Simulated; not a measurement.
Crystal: LaS.

```xyz
2
Lattice="0.0000 2.9270 2.9270 2.9270 0.0000 2.9270 2.9270 2.9270 0.0000" Properties=species:S:1:pos:R:3 pbc="T T T"
La    0.0000    0.0000    0.0000
S     2.9270    2.9270    2.9270
```

* Program: an electronic-structure code
* Task: relaxation of cell and atoms
* Functional: LDA
* Potentials or basis: all-electron LAPW, scalar-relativistic
* Basis error allowed: 0.001 eV/atom
* k mesh: 8 × 8 × 8
* Occupations: fermi-dirac, width 0.05 eV
* Spin: no spin polarisation

At the start: volume 25.08 Å³/atom.

Question: Where does the relaxation end?

Answer: Over 4 steps the energy falls by 13.0 meV/atom and the volume is 24.00 Å³/atom (-4.3 %); space group Fm-3m (No. 225, to 0.05 Å).

Step by step:
```tsv
step	energy change (eV)	largest force (eV/Å)	volume (Å³)
1	0.0000	0.0000	50.15
2	-0.0257	0.0000	48.23
3	-0.0260	0.0000	48.00
4	-0.0260	0.0000	48.00
```

Final structure:
```
La S
1.0
     0.00000    2.88455    2.88455
     2.88455    0.00000    2.88455
     2.88455    2.88455    0.00000
La S
1 1
Cartesian
  0.0000 0.0000 0.0000
  2.8846 2.8846 2.8846
```

Time and hardware: the LDA cell relaxation behind this (2 atoms in its input) took 11 s of wall time on 2 threads of Arm Neoverse V2, with a peak memory of 0.27 GiB. The host was shared with other jobs. The program was a development build.
